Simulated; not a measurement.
Re₃B (Cmcm) under several functionals

Plane-wave DFT with scalar-relativistic PAW potentials. The same structure was relaxed (cell and atoms, symmetry kept) in separate runs at each level. No spin polarisation.

| level | cutoff (eV) | k mesh | V (Å³/atom) | a (Å) | b (Å) | c (Å) | B0 (GPa) |
| --- | --- | --- | --- | --- | --- | --- | --- |
| LDA | 420 | 12×12×6 | 12.029 | 2.865 | 9.281 | 7.238 | – |
| PBE+D3(BJ) | 420 | 12×12×6 | 12.272 | 2.885 | 9.338 | 7.289 | – |
| r2SCAN | 500 | 12×12×6 | 12.314 | 2.895 | 9.341 | 7.285 | 390 |
| PBE | 420 | 12×12×6 | 12.520 | 2.904 | 9.396 | 7.341 | – |

Q: Where does PBEsol (420 eV, k mesh 12×12×6) fall?

A: V (Å³/atom) 12.212, a (Å) 2.881, b (Å) 9.326, c (Å) 7.272, B0 (GPa) 391. Its volume is between those of LDA and PBE+D3(BJ). The usual order of volumes, LDA < PBEsol < PBE, holds here (12.029, 12.212, 12.520 Å³/atom). As a rule LDA overbinds; PBEsol, built on the gradient expansion of slowly varying densities, lies between LDA and PBE; PBE's stronger gradient term for exchange weakens bonds. Adding D3 to PBE changes the volume by -2.0 %; the term is attractive, so it pulls cells in. In metals the pairwise form ignores screening by the conduction electrons and often pulls in too far. r2SCAN lies 1.6 % under PBE in volume.

Spin–orbit coupling is left out, which can shift energies with elements as heavy as these.

Cost: 16 runs of about 89 core-minutes in all, on Arm Neoverse V2 (shared hosts).